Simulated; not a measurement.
SbPd: what symmetry allows forces and stress to be

```
Sb Pd
1.0
     4.19279    0.00000    0.00000
    -2.09640    3.63106    0.00000
     0.00000    0.00000    5.58295
Sb Pd
2 2
Cartesian
  0.0000 2.4207 1.2957
  2.0964 1.2104 4.0872
  0.0000 0.0000 0.1000
  0.0000 0.0000 2.8915
```

Computed with DFT PBE, scalar-relativistic, plane waves, PAW.

Plane waves to 420 eV, a k mesh through Γ of 12×12×8 on the computed 4-atom cell and Gaussian smearing (0.10 eV); no spin polarisation.

This distorted cell has space group P6_3mc, with 12 operations.

**Question.** Without a calculation: in which directions can each atom feel a force?

**Answer.** A force must be left unchanged by every operation that keeps its atom in place, so it lies in the space that those operations leave fixed. Atoms that the group maps onto each other feel forces of one size.
```csv
atom,site symmetry,operations at the site,equivalent to atom,allowed force (Cartesian)
Sb1,3m.,6,1,"along (0.00, 0.00, 1.00)"
Sb2,3m.,6,1,"along (0.00, 0.00, 1.00)"
Pd3,3m.,6,3,"along (0.00, 0.00, 1.00)"
Pd4,3m.,6,3,"along (0.00, 0.00, 1.00)"
```

That leaves 2 independent force components of 12, tied by 1 condition that the forces sum to zero, so 1 remains. A relaxation in this cell that keeps the symmetry moves the atoms in these directions alone.

**Question.** And the stress tensor?

**Answer.** It must be invariant under the point group, which leaves 2 independent components: yz, xz, xy vanish; xx = yy.

**Question.** Do the computed values obey this?

**Answer.** Yes. Forces (eV/Å):
```
Sb1  0.000  0.000  0.516
Sb2  0.000  0.000  0.516
Pd3  0.000  0.000 -0.516
Pd4  0.000  0.000 -0.516
```

Stress (GPa, compression positive, xx yy zz yz xz xy): -0.01 -0.01 1.42 0.00 0.00 0.00. The program imposes the same operations on density, forces and stress, so this confirms the analysis and is no independent test of the calculation.

Run time: the PBE single point behind this (4 atoms in its input) needed 11 s on one thread (processor not recorded). The program was a development build.
